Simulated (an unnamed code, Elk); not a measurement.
# Core levels of ErAg

```xyz
2
Lattice="3.5740 0.0000 0.0000 0.0000 3.5740 0.0000 0.0000 0.0000 3.5740" Properties=species:S:1:pos:R:3 pbc="T T T"
Er    1.7870    1.7870    1.7870
Ag    0.0000    0.0000    0.0000
```

Atoms are numbered in the order listed.

The cell is COD entry 1509303, as deposited and not checked against the literature; nothing was relaxed.

Where the f shell is localised, expect the real compound to differ from this run without U.

Runs of this kind can end on a higher state of the open shell or of the magnetic order, so this needn't be the ground state of the method.

The calculation used Elk 11.2.3 with local patches, DFT, PBE, all-electron APW+lo, Dirac cores, scalar-relativistic bands.

Settings: a Γ-centred 8×8×8 k mesh, Fermi–Dirac smearing of 0.0816 eV, R·Kmax = 8 on the mean sphere radius, lmax = 10, spin-polarised from start moments Er1 up, ending with a cell moment of 2.52 μB; the unnamed code's LAPW agrees with Elk's plain run of this crystal in finding no gap and within 0.2 μB a magnetic atom in the moment (where the two part, Elk's levels and gaps are left out).

Levels are Kohn–Sham eigenvalues in eV below the Fermi level. Cores are solved by the Dirac equation on point nuclei, without Breit or QED terms; the bands are scalar-relativistic. These are initial-state values: measured binding energies are usually larger (except deep s levels of the heaviest atoms), while splittings and shifts carry over better.

Er1 (sphere radius 2.80 bohr, 66.25 e inside): 1s 57308.1, 2s 9621.1, 2p1/2 9162.9, 2p3/2 8246.0, 3s 2155.1, 3p1/2 1954.29, 3p3/2 1761.70, 3d3/2 1418.59, 3d5/2 1376.51, 4s 424.25, 4p1/2 343.99, 4p3/2 300.59, 4d3/2 168.57, 4d5/2 160.67
Ag2 (sphere radius 2.60 bohr, 46.05 e inside): 1s 25313.8, 2s 3724.4, 2p1/2 3460.8, 2p3/2 3285.5, 3s 680.98, 3p1/2 576.15, 3p3/2 545.20, 3d3/2 359.69, 3d5/2 353.46

Question: What are the spin–orbit splittings of the core shells of Ag2?

Answer: 2p 175.3 eV, 3p 30.9 eV, 3d 6.2 eV.

Wall time with 2 atoms in the input: unnamed code, 3.3 min on one thread of Arm Neoverse V2. Time covers all that its run computed. Some hosts were shared with other jobs. The unnamed code was a development build.
